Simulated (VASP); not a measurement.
The system is CeGa6Pd.

```xyz
8
Lattice="4.3407 0.0000 0.0000 0.0000 4.3407 0.0000 0.0000 0.0000 7.8339" Properties=species:S:1:pos:R:3 pbc="T T T"
Ce    0.0000    0.0000    0.0000
Pd    0.0000    0.0000    3.9169
Ga    2.1704    0.0000    2.5648
Ga    0.0000    2.1704    2.5648
Ga    2.1704    0.0000    5.2691
Ga    2.1704    2.1704    6.6519
Ga    0.0000    2.1704    5.2691
Ga    2.1704    2.1704    1.1820
```

The cell is a database's computed one.

```yaml
Program: VASP 6.6.1
Task: single point
Functional: PBE
Potentials_or_basis: VASP PAW PBE potentials, release 64 (Ce, Pd, Ga_d)
Cutoff: 520 eV
k_mesh: 6 × 6 × 4
Occupations: fermi-dirac, width 0.05 eV
Spin: collinear spin, ferromagnetic start
Starting_moments: "[1.0, 0.0, 0.0, 0.0, 0.0, 0.0, 0.0, 0.0] μB"
```

On this cell: pressure 3.2 GPa; largest force 0.138 eV/Å; net moment 0.46 μB per cell; site moments Ce +0.48; Pd -0.01; Ga -0.01, -0.00 μB; band gap on the k mesh none (metal or under the smearing width).

The same run follows on a disturbed copy (atoms moved at random, drawn with an rms of 0.05 Å):

```
CELL_PARAMETERS angstrom
4.34071 0.00000 0.00000
0.00000 4.34071 0.00000
0.00000 0.00000 7.83389
ATOMIC_POSITIONS crystal
Ce 0.99316 0.00825 0.99864
Pd 0.99841 0.00401 0.50143
Ga 0.50916 0.99483 0.32787
Ga 0.99922 0.49177 0.32487
Ga 0.50205 0.99709 0.67157
Ga 0.48738 0.49467 0.85718
Ga 0.00142 0.50579 0.67593
Ga 0.50629 0.50086 0.14736
```

**Question.** What changes?

**Answer.** The energy (extrapolated to zero smearing) moves by +9.3 meV/atom; pressure 3.4 GPa; largest force 1.075 eV/Å; net moment 0.42 μB per cell; site moments Ce +0.44; Pd -0.01; Ga -0.01, -0.00 μB; band gap on the k mesh none (metal or under the smearing width).

Forces on the atoms (eV/Å):
```
Ce   0.099 -0.192  0.029
Pd   0.309 -0.203 -0.015
Ga  -0.330  0.080 -0.202
Ga   0.201  0.275  0.008
Ga  -0.059 -0.005  0.308
Ga   0.218  0.095 -1.048
Ga  -0.238 -0.053  0.029
Ga  -0.199  0.003  0.891
```

Stress tensor (GPa, compression positive):
```
 3.12  0.00  0.65
 0.00  2.30 -0.27
 0.65 -0.27  4.75
```

Caveats: the magnetic or orbital state may not be the lowest; spin-orbit coupling is left out, which moves the levels of the heavy elements; without U or exact exchange the f levels are misplaced, which can close gaps and shift moments and volumes.

Cost: of two timed runs behind this (PBE single point; inputs of 8 atoms), the shorter needed 8.4 min of wall time and the longer 20 min, on one MPI rank of Intel Xeon Platinum 8488C (Sapphire Rapids). Launch command: `mpirun -np 1 vasp_std > vasp.out`. The hosts were shared with other jobs, which can slow a run.
